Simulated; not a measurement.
**Settings and field gradients in Ba2CdTe3**

Cell: a refined structure from the COD.

Space group Pnma (No. 62); a = 9.8405, b = 4.7502, c = 19.1008 Å.

```
site  Wyckoff  site symmetry       x       y       z
 Ba1       4c            .m.  0.0732  0.2500  0.7865
 Ba5       4c            .m.  0.2460  0.2500  0.0387
  Cd       4c            .m.  0.1300  0.2500  0.3647
Te13       4c            .m.  0.0115  0.2500  0.5969
Te17       4c            .m.  0.1933  0.2500  0.2211
Te21       4c            .m.  0.3866  0.2500  0.4286
```

One atom of each set is listed.

Reference run. Level of theory: DFT, PBE, plane waves and PAW, scalar-relativistic, 420 eV cutoff, Γ-centred 3×6×2 k-points, Fermi–Dirac smearing 0.02 eV.

It gives V_zz (10²¹ V/m²) Te13 -23.8 (η 0.96), Ba1 -3.37 (η 0.77), Cd -1.30 (η 0.58), among others. Each of these runs changes the input as listed (caps on SCF iterations aside):

A. accuracy: not typed → medium
B. scf.n_extra_bands: not typed → 1

Problem. Which of these changes matter for the gradients?

Solution. 

```json
{"run": "A", "Te13 V_zz (η)": "-23.8 (0.96)", "Ba1 V_zz (η)": "-3.37 (0.77)", "Cd V_zz (η)": "-1.30 (0.58)", "largest change of a gradient tensor, all atoms": "0.00", "note": "converged"}
{"run": "B", "Te13 V_zz (η)": "-23.8 (0.96)", "Ba1 V_zz (η)": "-3.37 (0.77)", "Cd V_zz (η)": "-1.30 (0.58)", "largest change of a gradient tensor, all atoms": "0.00", "note": "converged"}
```

None of them moves a gradient tensor by more than 0.01.

On the reference run: Without spin–orbit coupling the gradients at and beside Te can be off by some per cent, at some sites by more.

Time and hardware: 3 timed runs behind this (inputs of 24 atoms) needed 77 to 99 s of wall time each, on 4 threads of Arm Neoverse V2. Launch command: `dft run input.yaml --threads 4 --pin off --max-ram 8192MiB --backend cpu --events-out ev --progress --plain --runs-dir out`. The hosts were shared with other jobs. The program was a development build.
